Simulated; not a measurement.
# NaBH4: which input changes reach the field gradients?

Cell: a computed structure from the Materials Project (it need not be an observed phase), atoms as given.

Space group P-42_1c (No. 114); a = 4.3191, c = 5.7569 Å.

| site | Wyckoff | site symmetry | x | y | z |
| --- | --- | --- | --- | --- | --- |
| Na | 2a | -4.. | 0.5000 | 0.5000 | 0.5000 |
| B | 2b | -4.. | 0.5000 | 0.5000 | 0.0000 |
| H | 8e | 1 | 0.2695 | 0.5190 | 0.8784 |

One atom of each set is listed.

Reference run. The numbers come from a DFT calculation (PBE, plane waves and PAW, scalar-relativistic, 420 eV cutoff, Γ-centred 7×7×5 k-points, Fermi–Dirac smearing 0.02 eV).

It gives V_zz (10²¹ V/m²) H 1.79 (η 0.03), Na -0.48 (η 0.00), among others. Each of these runs changes the input as listed (caps on SCF iterations aside):

A. basis.ecutwfc: not typed → 250 eV
B. hamiltonian.pseudopotentials: {kind: paw} → {kind: nc, accuracy: standard}

(1) Which of these changes matter for the gradients?

## Answers

(1) 

```tsv
run	H V_zz (η)	Na V_zz (η)	largest change of a gradient tensor, all atoms	note
A	1.81 (0.04)	-0.48 (0.00)	0.02	converged; cutoff below the recommended one
B	–	–	–	refused: output.efg without hamiltonian.pseudopotentials.kind: paw|paw_fr|all_electron or hamiltonian.pseudopotentials.kind: all_electron — the all-electron EFG reconstruction …
```

Run A moves a gradient tensor by up to 0.02, on H (V_zz from 1.79 to 1.81).

On the reference run: The lattice is static: at room temperature BH₄ may turn and average the couplings of its hydrogen.
